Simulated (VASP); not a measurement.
Crystal: YbS.

```
Yb S
1.0
     0.00000    2.83850    2.83850
     2.83850    0.00000    2.83850
     2.83850    2.83850    0.00000
Yb S
1 1
Direct
  0.50000 0.50000 0.50000
  0.00000 0.00000 0.00000
```

```yaml
Program: VASP 6.6.1
Task: single point
Functional: PBEsol
Potentials_or_basis: VASP PAW PBE potentials, release 64 (Yb, S)
Cutoff: 520 eV
k_mesh: 8 × 8 × 8
Occupations: fermi-dirac, width 0.05 eV
Spin: collinear spin, ferromagnetic start
Starting_moments: "[1.0, 0.0] μB"
```

On this cell: pressure -6.6 GPa; largest force zero by symmetry; net moment 0.00 μB per cell; band gap on the k mesh none (metal or under the smearing width).

The same run follows on a disturbed copy (atoms moved at random, drawn with an rms of 0.05 Å):

```
Yb S
1.0
     0.00000    2.83850    2.83850
     2.83850    0.00000    2.83850
     2.83850    2.83850    0.00000
Yb S
1 1
Cartesian
  2.8263 2.8222 2.8574
  -0.0385 0.0244 0.0190
```

Problem. What changes?

Solution. The energy (extrapolated to zero smearing) moves by +2.0 meV/atom; pressure -6.6 GPa; largest force 0.167 eV/Å; net moment 0.00 μB per cell; band gap on the k mesh none (metal or under the smearing width).

Forces in eV/Å, atoms in the order of the input:
```
Yb  -0.091  0.141  0.000
S    0.091 -0.141  0.000
```

Stress tensor (GPa, compression positive):
```
-6.57  0.01  0.00
 0.01 -6.49  0.00
 0.00  0.00 -6.63
```

Caveats: the PAW data sets were made with another functional, which shifts forces and pressure a little; spin-orbit coupling is left out, which moves the levels of the heavy elements; without U or exact exchange the f levels are misplaced, which can close gaps and shift moments and volumes.

Of two timed runs behind this (PBEsol single point; inputs of 2 atoms), the shorter took 2.4 min of wall time and the longer 18 min, on one MPI rank of Intel Xeon Platinum 8259CL (Skylake/Cascade Lake). Launch command: `mpirun -np 1 vasp_std > vasp.out`. The hosts were shared, so the times are rough.
